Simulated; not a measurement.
## Frozen normal mode in InGaAs$_{2}$

Level of theory: DFT r2SCAN, scalar-relativistic, plane waves, PAW. Cutoff 500 eV, Γ-centred 8×8×6 k-points, Gaussian smearing of 0.03 eV. No spin polarisation. Energies are free energies at this smearing, counted from the undisturbed cell; pressure is positive in compression.

Reference structure (as given, not relaxed at this level; it stands at -2.4 GPa, and it needn't be the usual structure):

```
CELL_PARAMETERS angstrom
4.22500 0.00000 0.00000
0.00000 4.22500 0.00000
0.00000 0.00000 5.96215
ATOMIC_POSITIONS crystal
In 0.00000 0.00000 0.50000
Ga 0.50000 0.50000 0.00000
As 0.50000 0.00000 0.76848
As 0.00000 0.50000 0.23153
```

A zone-centre mode of this cell is frozen in: each atom moves by x times its row below, so x is the largest displacement.
```
atom ux uy uz
 In1   0.514  -0.266  0.000
 Ga2  -0.345   0.178  0.000
 As3  -0.966  -0.258  0.000
 As4   0.500   0.500  0.000
```

| x (Å) | ΔE (meV/cell) | force along the mode (eV/Å) | pressure (GPa) | gap on the mesh (eV) |
| --- | --- | --- | --- | --- |
| -0.1200 | 188.5 | 3.16 | -1.6 | 0.05 |
| -0.0600 | 47.0 | 1.57 | -2.2 | 0.04 |
| 0.0000 | 0.0 | 0.00 | -2.4 | 0.06 |
| 0.0150 | 2.9 | -0.39 | -2.4 | 0.06 |
| 0.0300 | 11.7 | -0.78 | -2.3 | 0.05 |
| 0.0450 | 26.4 | -1.17 | -2.3 | 0.05 |
| 0.0750 | 73.4 | -1.96 | -2.1 | 0.04 |
| 0.0900 | 105.8 | -2.36 | -1.9 | 0.04 |
| 0.1050 | 144.1 | -2.76 | -1.8 | 0.05 |

By symmetry 0.1200 repeats -0.1200, -0.0900 repeats 0.0900, 0.0600 repeats -0.0600, -0.0300 repeats 0.0300 in energy, with the opposite slope along the path.

Timing: 9 of the runs behind this (r2SCAN single point; inputs of 4 atoms) needed 57 to 93 s of wall time each (median 58 s), on 1 to 2 threads of Intel Xeon Platinum 8259CL (Skylake/Cascade Lake) or Intel Xeon at 2.5 GHz (Skylake/Cascade Lake). Launch command of the longest: `dft run input.yaml --threads 1 --pin off --max-ram 2560MiB --backend cpu --events-out ev --progress --plain --runs-dir out`. The hosts were shared, so the times are rough. The program was a development build.
